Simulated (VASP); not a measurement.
# GaHO2 (Pmn2_1) in VASP: notebook, part 2 of 2

VASP 6.6.1. Earlier steps stand in the parts before.

**4. Single point, PBE**

INCAR

```
PREC = Accurate ; ENCUT = 520
EDIFF = 1E-6 ; ISMEAR = 0
SIGMA = 0.05 ; LREAL = False
LASPH = True ; NELM = 100
ALGO = Normal ; ISIF = 2
LWAVE = False ; LCHARG = True
GGA = PE ; LELF = True
LVHAR = True
```

KPOINTS

```
regular mesh
0
Gamma
  9 6 6
```

POSCAR

```
GaHO2
1.0
    2.9646530700      0.0000000000      0.0000000000
    0.0000000000      4.3335555800      0.0000000000
    0.0000000000      0.0000000000      4.9000694500
Ga O H
2 4 2
Direct
    0.0000000000      0.7752454800      0.0012510600
    0.5000000000      0.2247545200      0.5012510600
    0.5000000000      0.0088000100      0.8502560500
    0.0000000000      0.9911999900      0.3502560500
    0.5000000000      0.4950440100      0.1430453400
    0.0000000000      0.5049559900      0.6430453400
    0.0000000000      0.6949349600      0.5187475500
    0.5000000000      0.3050650400      0.0187475500
```

Potentials or basis: VASP PAW PBE potentials, release 64 (Ga_d, O, H).

The run is started by

```
$ cat potpaw_PBE.64/Ga_d/POTCAR potpaw_PBE.64/O/POTCAR potpaw_PBE.64/H/POTCAR > POTCAR
$ mpirun -np 1 vasp_std > vasp.out
```

OUTCAR:

```text
PREC = Accurate
   ENCUT = 520
   EDIFF = 1E-6
   ISMEAR = 0
   LREAL = False
   LASPH = True
   NELM = 100
   ISIF = 2
   GGA = PE

 ion  position               nearest neighbor table
   1  0.000  0.775  0.001-   3 1.94   3 1.94   4 1.95   5 2.04   5 2.04   6 2.11
   2  0.500  0.225  0.501-   4 1.94   4 1.94   3 1.95   6 2.04   6 2.04   5 2.11
   3  0.500  0.009  0.850-   1 1.94   1 1.94   2 1.95
   4  0.000  0.991  0.350-   2 1.94   2 1.94   1 1.95
   5  0.500  0.495  0.143-   8 1.02   1 2.04   1 2.04   2 2.11
   6  0.000  0.505  0.643-   7 1.02   2 2.04   2 2.04   1 2.11
   7  0.000  0.695  0.519-   6 1.02
   8  0.500  0.305  0.019-   5 1.02

  LATTYP: Found a simple orthorhombic cell.
 ALAT       =     2.9646530700
 B/A-ratio  =     1.4617412148
 C/A-ratio  =     1.6528306464

  Lattice vectors:

 A1 = (   2.9646530700,   0.0000000000,   0.0000000000)
 A2 = (   0.0000000000,   4.3335555800,   0.0000000000)
 A3 = (   0.0000000000,   0.0000000000,   4.9000694500)

Analysis of symmetry for initial positions (statically):
=====================================================================
 Subroutine PRICEL returns:
 Original cell was already a primitive cell.

 Routine SETGRP: Setting up the symmetry group for a
 simple orthorhombic supercell.

 Subroutine GETGRP returns: Found  4 space group operations
 (whereof  2 operations were pure point group operations)
 out of a pool of  8 trial point group operations.

The static configuration has the point symmetry C_1h.
 The point group associated with its full space group is C_2v.

Analysis of symmetry for dynamics (positions and initial velocities):
=====================================================================
 Subroutine PRICEL returns:
 Original cell was already a primitive cell.

 Routine SETGRP: Setting up the symmetry group for a
 simple orthorhombic supercell.

 Subroutine GETGRP returns: Found  4 space group operations
 (whereof  2 operations were pure point group operations)
 out of a pool of  8 trial point group operations.

The dynamic configuration has the point symmetry C_1h.
 The point group associated with its full space group is C_2v.

 Subroutine INISYM returns: Found  4 space group operations
 (whereof  2 operations are pure point group operations),
 and found     1 'primitive' translations

----------------------------------------------------------------------------------------

                                     Primitive cell

  volume of cell :      62.9536

  direct lattice vectors                    reciprocal lattice vectors
     2.964653070  0.000000000  0.000000000     0.337307596  0.000000000  0.000000000
     0.000000000  4.333555580  0.000000000     0.000000000  0.230757396  0.000000000
     0.000000000  0.000000000  4.900069450     0.000000000  0.000000000  0.204078740

  length of vectors
     2.964653070  4.333555580  4.900069450     0.337307596  0.230757396  0.204078740

  position of ions in fractional coordinates (direct lattice)
     0.000000000  0.775245480  0.001251060
     0.500000000  0.224754520  0.501251060
     0.500000000  0.008800010  0.850256050
     0.000000000  0.991199990  0.350256050
     0.500000000  0.495044010  0.143045340
[... 41 lines left out ...]
 Following reciprocal coordinates:
            Coordinates               Weight
  0.000000  0.000000  0.000000      1.000000
  0.111111  0.000000  0.000000      2.000000
  0.222222  0.000000  0.000000      2.000000
  0.333333  0.000000  0.000000      2.000000
  0.444444  0.000000  0.000000      2.000000
  0.000000  0.166667  0.000000      2.000000
[... 16 lines left out ...]
  0.222222  0.000000  0.166667      4.000000
  0.333333  0.000000  0.166667      4.000000
 [... further k-points ...]
   k-points           NKPTS =     80   k-points in BZ     NKDIM =     80   number of bands    NBANDS=     31
   number of dos      NEDOS =    301   number of ions     NIONS =      8
   total plane-waves  NPLWV =  27648
   dimension x,y,z NGX =    24 NGY =   32 NGZ =   36
   dimension x,y,z NGXF=    48 NGYF=   64 NGZF=   72
   ions per type =               2   4   2
   NGX,Y,Z   is equivalent  to a cutoff of  13.46, 12.28, 12.21 a.u.
   NGXF,Y,Z  is equivalent  to a cutoff of  26.92, 24.55, 24.43 a.u.
 SYSTEM =  unknown system
   PREC   = accura    normal or accurate (medium, high low for compatibility)
   ISTART =      0    job   : 0-new  1-cont  2-samecut
   ICHARG =      2    charge: 1-file 2-atom 10-const
   ISPIN  =      1    spin polarized calculation?
   LNONCOLLINEAR =      F non collinear calculations
   LSORBIT =      F    spin-orbit coupling
   LASPH  =      T    aspherical Exc in radial PAW
   ENCUT  =  520.0 eV  38.22 Ry    6.18 a.u.   5.51  8.06  9.11*2*pi/ulx,y,z
   NELM   =    100;   NELMIN=  2; NELMDL= -5     # of ELM steps
   EDIFF  = 0.1E-05   stopping-criterion for ELM
   LREAL  =      F    real-space projection
   EDIFFG = 0.1E-04   stopping-criterion for IOM
   NSW    =      0    number of steps for IOM
   IBRION =     -1    ionic relax: 0-MD 1-quasi-New 2-CG
   NFREE  =      0    steps in history (QN), initial steepest desc. (CG)
   ISIF   =      2    stress and relaxation
   ISYM   =      2    0-nonsym 1-usesym 2-fastsym
   POTIM  = 0.5000    time-step for ionic-motion
   TEBEG  =    0.0;   TEEND  =   0.0 temperature during run
   PSTRESS=    0.0 pullay stress
   NELECT =      52.0000    total number of electrons
   NUPDOWN=      -1.0000    fix difference up-down
   EMIN   =  10.00;   EMAX   =-10.00  energy-range for DOS
   EFERMI =   0.00;   METHOD = LEGACY
   ISMEAR =     0;   SIGMA  =   0.05  broadening in eV -4-tet -1-fermi 0-gaus
   EFERMI_NEDOS =   21; number of points for ismear=-14 and -15
   IALGO  =     38    algorithm
   IMIX   =      4    mixing-type and parameters
     AMIX     =   0.40;   BMIX     =  1.00
     AMIX_MAG =   1.60;   BMIX_MAG =  1.00
  volume/ion in A,a.u.               =       7.87        53.10
  Fermi-wavevector in a.u.,A,eV,Ry     =   1.536040  2.902694 32.101832  2.359418
  Thomas-Fermi vector in A             =   2.642744
   LORBIT       =      0    0 simple, 1 ext, 2 COOP (PROOUT), +10 PAW based schemes
   GGA     = PE    functional components
   LHFCALC =     F    Hartree Fock is set to
   AEXX    =    0.0000 exact exchange contribution
   IVDW    =     0    specifies the selected vdW correction
   LEPSILON=     F    determine dielectric tensor
   LRPA    =     F    only Hartree local field effects (RPA)
 non-spin polarized calculation
 Gauss-broadening in eV      SIGMA  =   0.05
  energy-cutoff  :      520.00
  volume of cell :       62.95
 maximum number of plane-waves:      1712
 NGX is ok and might be reduce to    24
   NGX = 11   NGY = 17   NGZ = 19

 number of electron      51.9999993 magnetization

 Free energy of the ion-electron system (eV)
  ---------------------------------------------------
  ext. energy  EPLUGINS =         0.00000000
  ---------------------------------------------------
  free energy    TOTEN  =       -44.53961945 eV

  energy without entropy =      -44.53961945  energy(sigma->0) =      -44.53961945

 E-fermi :   3.8205     XC(G=0): -11.7650

 val. band max:        3.5697354115   @ k =   0.0000   0.0000   0.0000
 cond. band min:       6.9753907671   @ k =   0.0000   0.0000   0.0000
 fundamental gap:      3.4056553556
 Fermi energy:         3.8205396359

 k-point     1 :       0.0000    0.0000    0.0000
  band No.  band energies     occupation
      1     -15.9556      2.00000
      2     -14.5482      2.00000
      3     -13.1673      2.00000
      4     -13.0885      2.00000
      5      -9.0397      2.00000
      6      -8.8389      2.00000
[... 805 lines left out ...]
     30      14.5372      0.00000
     31      14.8593      0.00000

 [... further k-points ...]
[... 5 lines left out ...]
  --------------------------------------------------------------------------------------
  -------------------------------------------------------------------------------------
  Total        3.3817683      3.2717207      3.4391571      0.0000000      0.0000000      0.0000000
  in kB       86.0664613     83.2657347     87.5270135      0.0000000      0.0000000      0.0000000
  external PRESSURE =      85.6197365 kB  Pullay stress =       0.0000000 kB

 VOLUME and BASIS-vectors are now :
 -----------------------------------------------------------------------------
  energy-cutoff  :      520.00
  volume of cell :       62.95
      direct lattice vectors                 reciprocal lattice vectors
     2.964653070  0.000000000  0.000000000     0.337307596  0.000000000  0.000000000
     0.000000000  4.333555580  0.000000000     0.000000000  0.230757396  0.000000000
     0.000000000  0.000000000  4.900069450     0.000000000  0.000000000  0.204078740

 POSITION                                       TOTAL-FORCE (eV/Angst)
 -----------------------------------------------------------------------------------
      0.00000      3.35957      0.00613         0.000000     -0.011757     -0.021966
      1.48233      0.97399      2.45617         0.000000      0.011757     -0.021966
      1.48233      0.03814      4.16631         0.000000      0.120326      0.051559
      0.00000      4.29542      1.71628         0.000000     -0.120326      0.051559
      1.48233      2.14530      0.70093         0.000000      0.140376      0.164619
      0.00000      2.18825      3.15097         0.000000     -0.140376      0.164619
      0.00000      3.01154      2.54190         0.000000      0.247788     -0.194212
      1.48233      1.32202      0.09186         0.000000     -0.247788     -0.194212
 -----------------------------------------------------------------------------------
    total drift:                                0.000000      0.000000     -0.000395

  FREE ENERGIE OF THE ION-ELECTRON SYSTEM (eV)
  ---------------------------------------------------
  free  energy   TOTEN  =       -44.5396194516 eV

  energy  without entropy=      -44.5396194516  energy(sigma->0) =      -44.53961945
```

Wall time 56 s (1 thread of Intel Xeon 6975P-C (Granite Rapids), shared host); peak memory 0.26 GiB.

Results:

* Free energy: -44.5396 eV
* Pressure: 8.6 GPa
* Largest force: 0.315 eV/Å
* Band gap on the k mesh: 3.41 eV, direct

Forces in eV/Å, atoms in the order of the input:
```
Ga   0.000 -0.012 -0.022
Ga   0.000  0.012 -0.022
O    0.000  0.120  0.052
O    0.000 -0.120  0.052
O    0.000  0.140  0.165
O    0.000 -0.140  0.165
H    0.000  0.248 -0.194
H    0.000 -0.248 -0.194
```

**5. For comparison**

An earlier run on the cell as given: functional PBE; potentials or basis VASP PAW PBE potentials, release 64 (Ga_d, O, H); cutoff 520 eV; k mesh 9 × 6 × 6; occupations fermi-dirac, width 0.05 eV; no spin polarisation.

* Pressure: 8.6 GPa
* Largest force: 0.315 eV/Å
* Band gap on the k mesh: 3.41 eV, direct

**6. Summary**

```tsv
potentials or basis	cutoff (eV)	smearing	gap on the mesh (eV)	pressure (GPa)	largest force (eV/Å)
VASP PAW PBE potentials, release 64 (Ga_d_GW, O_GW, H_GW)	550	gaussian 0.02 eV	3.41	7.5	0.28
VASP PAW PBE potentials, release 64 (Ga_d, O, H)	520	gaussian 0.05 eV	3.41	8.6	0.31
VASP PAW PBE potentials, release 64 (Ga_d, O, H)	520	fermi-dirac 0.05 eV	3.41	8.6	0.31
```

Alike in all rows: task single point; level PBE; no spin polarisation; cell as given; k mesh 9 × 6 × 6.

Absolute energies hang on the potentials; compare differences alone.
